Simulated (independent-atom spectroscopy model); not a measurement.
**Data sheet for Fe₂N from an independent-atom model**

Density 7.126 g/cm³ (from a cell in the Crystallography Open Database); formula mass 126 g/mol; mass fractions Fe 88.9 %, N 11.1 %.

**X-ray fluorescence.** Simulated primary fluorescence of a thick homogeneous sample (Sherman equation, xraylib cascade cross sections); no secondary enhancement or detector response. Only a fixed set of main lines is modelled (Kα, Kβ; from Sc Lℓ, Lη, Lα, Lβ1-4,6,15, Lγ1-3; from Gd Mα and Mβ, which are rough), and Siegbahn partners within 80 eV are merged at their weighted mean. Lines under 1 keV or 0.3 % are left out.

Conditions: 12 keV photons, incidence 45°, take-off 45° from the surface.

| energy (keV) | assignment | relative intensity | depth (μm) |
| --- | --- | --- | --- |
| 6.400 | Fe Kα1,2 | 100.0 | 6.3 |
| 7.058 | Fe Kβ1,3 | 14.9 | 6.9 |

The depth is the 1/e sampling depth of each line in this geometry.

**Photon attenuation.** Mixture-rule values, computed from tabulated elemental coefficients (Elam et al. 2002): photoabsorption, coherent and incoherent scattering.

```
hν (keV)  μ/ρ (cm²/g)  half-value layer (mm)  photo (%)  coherent (%)  incoherent (%)
      10        152.1                0.00640       99.2           0.7             0.1
      15        50.86                 0.0191       98.5           1.3             0.2
      20        22.89                 0.0425       97.4           2.0             0.5
      30        7.300                  0.133       94.7           3.5             1.8
    36.4        4.232                  0.230       92.3           4.5             3.2
    42.3        2.782                  0.350       89.7           5.3             4.9
      80       0.5472                   1.78       66.0           9.2            24.7
      81       0.5324                   1.83       65.3           9.3            25.4
     150       0.1896                   5.13       27.5           8.5            64.0
     300       0.1095                   8.88        5.9           3.9            90.2
```

**Core-loss edges.** Simulated for a thin specimen: atoms × partial cross section (first Born approximation, Dirac-Hartree-Slater continuum), single scattering, no white lines or giant resonances. Listed are K, p, d and f edges from 35 to 3200 eV; where a pair is split by more than 0.35 of the window only the lower edge is given, and overlap of windows is ignored.

Conditions: 100 keV beam, collection semi-angle 50 mrad, window 200 eV.

```tsv
edge (eV)	assignment	relative intensity	cross section (b)
53	Fe M2,3	100.0	105000
402	N K	3.7	7750
707	Fe L2,3	8.2	8670
```

**Photoelectron survey.** Simulated survey. Each area is atoms × Dirac-Hartree-Slater cross section × dipole angular factor (unpolarised light) × TPP-2M mean free path, with flat transmission and tabulated elemental binding energies, so there are no chemical shifts. The TPP-2M gap parameter is set to 0, which shortens the paths if the solid is an insulator. Listed are full shells bound by more than 14 eV, with kinetic energy above 150 eV and area above 1 % of the strongest (a doublet is listed only if both partners pass the cuts on binding and kinetic energy, and then whole if its stronger partner passes 1 %); Auger lines and the 2s levels of N, O and F are left out, and shallow levels are bands in real solids.

Conditions: photon energy 1253.6 eV, 54.7° between source and analyser.

```csv
binding energy (eV),assignment,relative intensity
52.7,Fe 3p,27.1
91.3,Fe 3s,10.8
401.6,N 1s,12.0
706.8,Fe 2p3/2,100.0
719.9,Fe 2p1/2,50.7
844.6,Fe 2s,30.3
```
